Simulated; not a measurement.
# SrAs2Ru2 under changes of volume

One of the cells (19.871 Å³/atom); the others are scaled copies at fixed shape and fractional positions:

```
Ru Sr As
1.0
    -2.08740    2.08740    5.70048
     2.08740   -2.08740    5.70048
     2.08740    2.08740   -5.70048
Ru Sr As
2 1 2
Direct
  0.75000 0.25000 0.50000
  0.25000 0.75000 0.50000
  0.00000 0.00000 0.00000
  0.35678 0.35678 0.00000
  0.64322 0.64322 0.00000
```

The cell is a database's computed one.

| Item | Value |
| --- | --- |
| Program | unnamed code |
| Functional | PBE |
| Potentials or basis | built-in PAW |
| Cutoff | 420 eV (not typed: the program's choice for these potentials) |
| k mesh | 9 × 9 × 9 |
| Occupations | fermi-dirac, width 0.05 eV |
| Spin | no spin polarisation |

```tsv
volume (Å³/atom)	energy over the lowest point (meV/atom)	pressure (GPa)	largest force (eV/Å)
18.679	?	?	?
19.076	27.22	8.0	0.940
19.473	11.22	5.0	0.640
19.871	2.40	2.2	0.366
20.268	0.00	-0.2	0.116
20.666	3.33	-2.4	0.112
21.063	11.77	-4.3	0.322
```

What does the run at 18.679 Å³/atom give?

Energy over the lowest point 51.28 meV/atom; pressure 11.5 GPa; largest force 1.267 eV/Å.

Worked out: A Birch-Murnaghan fit of order 3 (a polynomial in V^(-2/3)) to the other rows has its minimum at 20.23 Å³/atom with B0 = V·E''(V) = 119 GPa and B' = 4.8 at fixed shape and positions, which overstates the stiffness. It gives 51.26 meV/atom at 18.679 Å³/atom, against the run's 51.28, and -dE/dV = 11.5 GPa, against 11.5.

Energies are extrapolated to zero smearing.

Caveats: forces of over 1 eV/Å show positions far from the minimum, so gaps and moduli don't describe the material at rest (some runs).

Timing: 7 timed runs behind this (PBE single point; inputs of 5 atoms) took 9.7 to 15 s of wall time each (median 11 s), on 2 threads of Arm Neoverse V1. Launch command: `dft run input.yaml --threads 2 --pin off --max-ram 5120MiB --backend cpu --events-out ev --progress --plain --runs-dir out`. The hosts were shared, and the program was a development build.
